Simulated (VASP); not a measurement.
# CsBr, relaxation of the cell: which settings are enough?

CsBr, Pm-3m (no. 221), 2 atoms in the cell. RevPBE; PAW potentials Cs_sv, Br (PBE set). VASP 6.6.1. The cell is changed on purpose: volume scaled by 1.02.

Wanted: cell volume within 0.2 %; lattice lengths within 0.1 %; shortest distances from each atom, periodic images included within 0.005 Å.

What the run is for: cell.

Caution: several EDIFFG values stop at the same step here, so the series hardly tests them.

The series start from Plane-wave cutoff (eV): 330; k-point mesh: 4 × 4 × 4; Relaxation passes: 2; Ionic threshold (EDIFFG): -0.005; Electronic threshold (eV): 1e-6; Precision mode (PREC): Accurate; Relaxation algorithm: IBRION=2 POTIM=0.5. Each series keeps the choices made before it, and each single choice may use up half of a tolerance. Times cover all steps of a run.

## Plane-wave cutoff (eV)

| Plane-wave cutoff (eV) | Cell volume (Å³) | Lattice lengths, largest deviation against the largest value | Shortest distances from each atom, periodic images included, largest deviation (Å) | Time (s) |
|---|---|---|---|---|
| 220 | 89.28 | 1.6 % | 0.0620 | 14 |
| 250 | 92.38 | 0.45 % | 0.0177 | 16 |
| 290 | 93.31 | 0.12 % | 0.0046 | 14 |
| 330 | 93.32 | 0.11 % | 0.0044 | 18 |
| 380 | 93.29 | 0.12 % | 0.0049 | 19 |
| 460 | 93.44 | 0.07 % | 0.0027 | 21 |
| 580 | 93.61 | 0.0092 % | 0.0004 | 28 |
| 650 (reference) | 93.64 | 0 % | 0.0000 | 33 |

Chosen: 580, the loosest value from which every tighter one stays within half of the tolerance.

## k-point mesh

| k-point mesh | Cell volume (Å³) | Lattice lengths, largest deviation against the largest value | Shortest distances from each atom, periodic images included, largest deviation (Å) | Time (s) |
|---|---|---|---|---|
| 2 × 2 × 2 | 98.23 | 1.6 % | 0.0642 | 22 |
| 3 × 3 × 3 | 94.02 | 0.16 % | 0.0063 | 21 |
| 4 × 4 × 4 | 93.61 | 0.015 % | 0.0006 | 28 |
| 5 × 5 × 5 | 93.57 | 0.00044 % | 0.0000 | 28 |
| 7 × 7 × 7 (reference) | 93.57 | 0 % | 0.0000 | 42 |

Chosen: 4 × 4 × 4.

## Relaxation passes

| Relaxation passes | Cell volume (Å³) | Lattice lengths, largest deviation against the largest value | Shortest distances from each atom, periodic images included, largest deviation (Å) | Time (s) |
|---|---|---|---|---|
| 1 | 93.61 | 0 % | 0.0000 | 22 |
| 2 | 93.61 | 0 % | 0.0000 | 28 |
| 3 (reference) | 93.61 | 0 % | 0.0000 | 39 |

Chosen: 1.

## Ionic threshold (EDIFFG)

| Ionic threshold (EDIFFG) | Cell volume (Å³) | Lattice lengths, largest deviation against the largest value | Shortest distances from each atom, periodic images included, largest deviation (Å) | Time (s) |
|---|---|---|---|---|
| -0.05 | 92.56 | 0.38 % | 0.0147 | 22 |
| -0.02 | 93.61 | 0 % | 0.0000 | 26 |
| -0.01 | 93.61 | 0 % | 0.0000 | 24 |
| -0.005 | 93.61 | 0 % | 0.0000 | 22 |
| -0.002 (reference) | 93.61 | 0 % | 0.0000 | 23 |

Chosen: -0.02.

The chosen run and the next tighter one took the same steps, so the threshold itself isn't tested here.

## Electronic threshold (eV)

| Electronic threshold (eV) | Cell volume (Å³) | Lattice lengths, largest deviation against the largest value | Shortest distances from each atom, periodic images included, largest deviation (Å) | Time (s) |
|---|---|---|---|---|
| 0.0001 | 94.22 | 0.23 % | 0.0089 | 22 |
| 1e-5 | 93.86 | 0.1 % | 0.0039 | 20 |
| 1e-6 | 93.61 | 0.011 % | 0.0004 | 26 |
| 1e-7 (reference) | 93.58 | 0 % | 0.0000 | 27 |

Chosen: 1e-6.

## Precision mode (PREC)

| Precision mode (PREC) | Cell volume (Å³) | Lattice lengths, largest deviation against the largest value | Shortest distances from each atom, periodic images included, largest deviation (Å) | Time (s) |
|---|---|---|---|---|
| Normal | 93.62 | 0.0015 % | 0.0001 | 16 |
| Accurate (reference) | 93.61 | 0 % | 0.0000 | 26 |

Chosen: Normal.

## Relaxation algorithm

| Relaxation algorithm | Cell volume (Å³) | Lattice lengths, largest deviation against the largest value | Shortest distances from each atom, periodic images included, largest deviation (Å) | Time (s) |
|---|---|---|---|---|
| IBRION=2 POTIM=0.5 | 93.62 | 0 % | 0.0000 | 16 |
| IBRION=2 POTIM=0.2 | 94.28 | 0.24 % | 0.0093 | 18 |
| IBRION=1 POTIM=0.5 | 93.66 | 0.015 % | 0.0006 | 17 |
| IBRION=1 POTIM=0.2 | 93.57 | 0.018 % | 0.0007 | 16 |

Chosen: IBRION=2 POTIM=0.5; no other choice that stays within half of the tolerance saves 30 % of the time.

## All choices together

| Input | Cell volume (Å³) | Lattice lengths, largest deviation against the largest value | Shortest distances from each atom, periodic images included, largest deviation (Å) | Time (s) |
|---|---|---|---|---|
| the program's defaults (naive) | 89.76 | 1.4 % | 0.0567 | 2.7 |
| chosen settings | 93.62 | 0.047 % | 0.0019 | 16 |
| reference settings throughout | 93.75 | 0 % | 0.0000 | 80 |

The tolerance is met.

Values of the reference run: Lattice lengths: 4.543, 4.543, 4.543 Å; Shortest distances from each atom, periodic images included: 3.934, 3.934, 3.934, 3.934, 3.934, 3.934, 3.934, 3.934 Å.

## The input

INCAR.step1:
```
SYSTEM = CsBr
GGA = RE ; ISMEAR = 0
SIGMA = 0.03 ; LWAVE = .False.
LCHARG = .False. ; NSW = 80
PREC = Normal ; LASPH = .True.
LREAL = .False. ; ALGO = Normal
EDIFF = 1E-6 ; NELM = 120
GGA_COMPAT = .False. ; IBRION = 2
ISIF = 3 ; EDIFFG = -0.02
NELMIN = 4 ; ENCUT = 580
EFERMI = MIDGAP ; POTIM = 0.5
```

INCAR.step2, as INCAR.step1 but for:
```
- NSW = 80
- IBRION = 2
- ISIF = 3
- EDIFFG = -0.02
- NELMIN = 4
- POTIM = 0.5
+ ISIF = 2
```

KPOINTS:
```
Automatic mesh
0
Gamma
  4 4 4
  0 0 0
```

POSCAR.step1:
```
CsBr
1.0
    4.3542695596      0.0000000000      0.0000000000
    0.0000000000      4.3542695596      0.0000000000
    0.0000000000      0.0000000000      4.3542695596
Cs Br
1 1
Direct
    0.0000000000      0.0000000000      0.0000000000
    0.5000000000      0.5000000000      0.5000000000
```

Commands (each step's output is kept before the next begins):
```
cat potpaw_PBE.64/Cs_sv/POTCAR potpaw_PBE.64/Br/POTCAR > POTCAR
cp INCAR.step1 INCAR
cp POSCAR.step1 POSCAR
mpirun -np 1 vasp_std > vasp.out
cp CONTCAR POSCAR
cp INCAR.step2 INCAR
mpirun -np 1 vasp_std > vasp.out
```

The chosen input took VASP 6.6.1 16 s on 1 core (Intel Xeon 6975P-C (Granite Rapids)), a shared host.

## An input that fails: too few ionic steps

It ends without the result that was asked for.

Changes against the starting input:
```
(steps 1 and 2)
- NSW = 80
- NELM = 120
+ NSW = 2
+ NELM = 69
```
